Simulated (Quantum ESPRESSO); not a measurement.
## AlAs under changes of volume

One of the cells (22.675 Å³/atom); the others are scaled copies at fixed shape and fractional positions:

```
As Al
1.0
     0.00000    2.83040    2.83040
     2.83040    0.00000    2.83040
     2.83040    2.83040    0.00000
As Al
1 1
Direct
  0.75000 0.75000 0.75000
  0.00000 0.00000 0.00000
```

```yaml
Program: Quantum ESPRESSO 7.5
Functional: PBE
Dispersion: D3(BJ)
Potentials_or_basis: PseudoDojo 0.4.1 SR PBE standard
Cutoff: 1143 eV
Density_cutoff: 4572 eV
k_mesh: 8 × 8 × 8
Occupations: fermi-dirac, width 0.05 eV
Spin: no spin polarisation
```

```tsv
volume (Å³/atom)	energy over the lowest point (meV/atom)	pressure (GPa)	gap on the mesh (eV)
21.314	24.05	5.6	1.33
21.768	11.02	3.6	1.37
22.221	?	?	?
22.675	0.00	0.3	1.44
23.128	1.05	-1.1	1.47
23.582	5.87	-2.3	1.50
24.035	14.11	-3.5	1.53
```

Q: What does the run at 22.221 Å³/atom give?

A: Energy over the lowest point 3.17 meV/atom; pressure 1.9 GPa; gap on the mesh 1.40 eV.

Worked out: A Birch-Murnaghan fit of order 3 (a polynomial in V^(-2/3)) to the other rows has its minimum at 22.78 Å³/atom with B0 = V·E''(V) = 73 GPa and B' = 4.2. It gives 3.18 meV/atom at 22.221 Å³/atom, against the run's 3.17, and -dE/dV = 1.9 GPa, against 1.9. 

Energies are extrapolated to zero smearing.

A mesh can miss the band edges. Spin-orbit coupling on As is left out.

Timing: 7 timed runs behind this (PBE+D3(BJ) single point; inputs of 2 atoms) took 26 to 32 s of wall time each (median 27 s), on one thread of Arm Neoverse V2. Launch command: `OMP_NUM_THREADS=1 pw.x -in pw.in > pw.out`. The hosts were shared with other jobs, which can slow a run.
